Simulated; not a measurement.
Here is a calculation.

input.yaml

```yaml
crystal:
  lattice:
    - [1.725725178, 0.9963478961, 3.1296800121]
    - [-1.725725178, 0.9963478961, 3.1296800121]
    - [0.0, -1.9926957921, 3.1296800121]
  atoms:
    - { symbol: P, position: [0.77291975, 0.77291975, 0.77291975] }
    - { symbol: P, position: [0.22708025, 0.22708025, 0.22708025] }
hamiltonian:
  xc: r2scan
  pseudopotentials: { kind: paw }
kpoints:
  mp_grid: { grid: [9, 9, 9] }
scf:
  occupations: { method: fermi_dirac, width: 0.05 }
output:
  forces: true
  stress: true
  eigenvalues: true
relax:
  f_tol: 0.01
  max_steps: 40
  cell: { stress_tol: 0.05, p_target: 10.0 }
```

Potentials or basis: built-in PAW.

Command:

```sh
$ dft run input.yaml --threads 2 --pin off --max-ram 5632MiB --backend cpu --events-out ev --progress --plain --runs-dir out
```

(1) Predict the relaxed cell.

(2) Estimate the space group after relaxing (to 0.05 Å).

(3) Estimate the relaxed volume.

(4) What does it give for the band gap on the k mesh?

Results:

(1) a = 3.381 Å, b = 3.381 Å, c = 3.381 Å, α = 59.98°, β = 59.98°, γ = 59.98°.

(2) R-3m (No. 166).

(3) 13.66 Å³/atom.

(4) none (metal or under the smearing width).

Caveat: the volume moved by over 15 %; the PAW data sets come from PBE, with cores solved anew for the run's functional, which leaves a small shift of forces and pressure.

Time and hardware: the r2SCAN cell relaxation behind this (2 atoms in its input) needed 8.1 s (wall time) on 2 threads of AMD EPYC 9R45 (Zen 5), with a peak memory of 0.51 GiB. The host was shared with other jobs. The program was a development build.
